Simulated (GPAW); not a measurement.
# BaFeO3 in GPAW: the effect of strain biaxial xy

The system is BaFeO3.

```xyz
5
Lattice="3.8592 0.0000 0.0000 0.0000 3.8592 0.0000 0.0000 0.0000 4.0200" Properties=species:S:1:pos:R:3 pbc="T T T"
Ba    0.0000    0.0000    0.0000
Fe    1.9296    1.9296    2.0100
O     1.9296    0.0000    2.0100
O     0.0000    1.9296    2.0100
O     1.9296    1.9296    0.0000
```

Alike in all runs:

| Quantity | Value |
| --- | --- |
| Program | GPAW 26.7.0 |
| Task | single point |
| Functional | PBEsol |
| Potentials or basis | PAW data sets generated in the run's folder for this functional |
| Cutoff | 800 eV |
| Basis | pw |
| k mesh | 6 × 6 × 6 |
| Occupations | fermi-dirac, width 0.05 eV |
| Spin | collinear spin, ferromagnetic start |
| Starting moments | [0.0, 3.0, 0.0, 0.0, 0.0] μB |
| Maxiter | 150 |

One run gave: pressure -12.5 GPa; moment 3.87 μB. Which strain biaxial xy did it use?
A. 0
B. 0.01
C. 0.04
D. 0.02
E. -0.02

B.

```csv
strain biaxial xy,pressure (GPa),moment (μB)
-0.04,0.5,3.67
-0.02,-5.4,3.82
-0.01,-8.1,3.83
0,-10.5,3.84
0.01,-12.5,3.87
0.02,-14.2,3.92
0.04,-17.0,4.01
```

Caveats: the density grid can change from cell to cell, which puts small steps into energies and stress; a cell with one magnetic atom can't hold antiferromagnetic order, which such compounds often take.

Run times: 7 timed runs behind this (PBEsol single point; inputs of 5 atoms) took 91 s to 3.4 min of wall time each (median 3 min), on one thread of Arm Neoverse V2. The hosts were shared with other jobs.
